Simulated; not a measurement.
Yb:

```xyz
2
Lattice="3.8799 0.0000 0.0000 -1.9400 3.3601 0.0000 0.0000 0.0000 6.3859" Properties=species:S:1:pos:R:3 pbc="T T T"
Yb    1.9400    1.1200    4.7894
Yb    0.0000    2.2401    1.5965
```

This isn't the form of Yb at room conditions, which is fcc.

Base run:

```yaml
Program: an electronic-structure code
Functional: LDA
Potentials_or_basis: all-electron LAPW, scalar-relativistic
Cutoff: 171 eV
Density_cutoff: 685 eV
Basis_error_allowed: 0.001 eV/atom
k_mesh: 8 × 8 × 4
Occupations: fermi-dirac, width 0.05 eV
Spin: collinear spin, ferromagnetic start
Starting_moments: "[1.0, 1.0] μB"
```

Its results: pressure -4.4 GPa; net moment 0.00 μB per cell.

After a change of settings the same cell gave: pressure -3.3 GPa; net moment 0.00 μB per cell. Which change was it?
A. functional from LDA to r2SCAN
B. functional from LDA to PBEsol
C. functional from LDA to PBEsol; potentials or basis from all-electron LAPW, scalar-relativistic to all-electron LAPW, non-relativistic
D. functional from LDA to PBEsol; hubbard terms from none to Yb f U = 4 eV

B.

PBEsol binds less tightly than LDA, so the same cell stands under more pressure.

Caveats: an open f shell can end in a state above the lowest.

Not every run made on this cell is shown here.

Cost: 10 timed runs behind this (inputs of 2 atoms) took 35 s to 5.9 min of wall time each (median 57 s), on 2 threads of AMD EPYC (Zen 3) or Arm Neoverse V1. Among them: LDA band structure, 37 s; PBEsol band structure (5 runs), 35 to 58 s each; r2SCAN band structure, 5.6 min. Each time covers all that its run computed. The hosts were shared with other jobs. The program was a development build.
